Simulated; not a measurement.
## Calculated gradients around a point defect for MoS2 with Nb replacing Mo

Defect: Nb replacing Mo, cell charge -1, 54 atoms; a supercell of MoS2 (space group P6_3/mmc) built from a COD entry, with the ions relaxed around the defect (PBE).

Space group P-6m2 (No. 187); a = 9.4200, c = 12.5300 Å, γ = 120.00°.

| site | Wyckoff | site symmetry | x | y | z |
| --- | --- | --- | --- | --- | --- |
| Nb | 1a | -6m2 | 0.0000 | 0.0000 | 0.0000 |
| Mo2 | 6l | m.. | 0.0006 | 0.3347 | 0.0000 |
| Mo6 | 1c | -6m2 | 0.3333 | 0.6667 | 0.0000 |
| Mo8 | 1e | -6m2 | 0.6667 | 0.3333 | 0.0000 |
| Mo10 | 3k | mm2 | 0.1111 | 0.8889 | 0.5000 |
| Mo12 | 3k | mm2 | 0.1111 | 0.5555 | 0.5000 |
| Mo14 | 3k | mm2 | 0.4445 | 0.2222 | 0.5000 |
| S19 | 2g | 3m. | 0.0000 | 0.0000 | 0.3743 |
| S20 | 12o | 1 | 0.0000 | 0.3333 | 0.3744 |
| S24 | 2h | 3m. | 0.3333 | 0.6667 | 0.3744 |
| S26 | 2i | 3m. | 0.6667 | 0.3333 | 0.3743 |
| S28 | 6n | .m. | 0.1132 | 0.8868 | 0.8728 |
| S30 | 6n | .m. | 0.1113 | 0.5557 | 0.8743 |
| S32 | 6n | .m. | 0.4443 | 0.2221 | 0.8749 |

One atom of each set is listed.

Method: Kohn–Sham DFT, PBE, plane waves and PAW (field gradients read without the response of the frozen cores, which leaves them typically 4 to 6 % off), scalar-relativistic, 420 eV cutoff, Γ-centred 3×3×2 k-points, Fermi–Dirac smearing 0.01 eV, cell charge -1.

V_zz is the principal component of the electric field gradient with the largest magnitude, η = (V_xx − V_yy)/V_zz and C_Q = eQV_zz/h.

Moments used: Q(93Nb) = -320.0 mb; Q(33S) = -69.40 mb; Q(95Mo) = -22.00 mb.

**Question.** What gradients do the nuclei at and around the defect feel?

**Answer.** The run is not spin-polarised.

```csv
site,atoms alike,distance (Å),to the next image (Å),V_zz (10²¹ V/m²),η,C_Q (MHz)
Nb,1,0.00,9.42,-6.98,0.00,54.0
S28,6,2.44,8.03,-5.52,0.59,9.27
Mo2,6,3.15,6.27,-6.58,0.53,3.50
S32,6,3.95,6.72,-4.85,0.03,8.13
S19,2,4.69,7.84,-5.19,0.00,8.71
S30,6,5.05,5.05,-5.05,0.05,8.47
Mo6,1,5.44,5.44,-6.34,0.00,3.37
Mo8,1,5.44,5.44,-6.78,0.00,3.60
S20,12,5.64,7.84,-5.15,0.00,8.65
S24,2,7.18,7.18,-5.17,0.00,8.68
Mo12,3,7.89,7.89,-7.28,0.00,3.87
```

The nearest sites are listed, then the nearest (where missing) and the farthest of each element: 11 of 14 sites, with |V_zz| up to 7.29 on the others.

In the pure host the sites of Mo and S aren't cubic and carry a gradient already, which isn't given here, so their values aren't the defect's effect alone.

The impurity has 6 S at 2.44 Å.

The defect repeats with the cell of 54 atoms, so it feels its images. S30, Mo6, Mo8, S24 and Mo12 lie about as near to a second image as to the first, so V_zz and η there (zeros too) aren't those beside a lone defect. The relaxation keeps the site symmetry -6m2 of the start, so the impurity can't leave its site; a start off the site could end lower. A uniform background compensates the cell's charge. Without spin–orbit coupling (the program notes it for Mo and Nb) the gradients can shift by some per cent, and by up to a factor of two as the program warns.

The run behind this (54 atoms in its input) took 3.3 min (wall time) on 4 threads of Intel Xeon Platinum 8259CL (Skylake/Cascade Lake), with a peak memory of 6.1 GiB. Command: `dft run input.yaml --threads 4 --pin off --max-ram 8192MiB --backend cpu --events-out ev --progress --plain --runs-dir out`. The machine was shared, and the program was a development build.
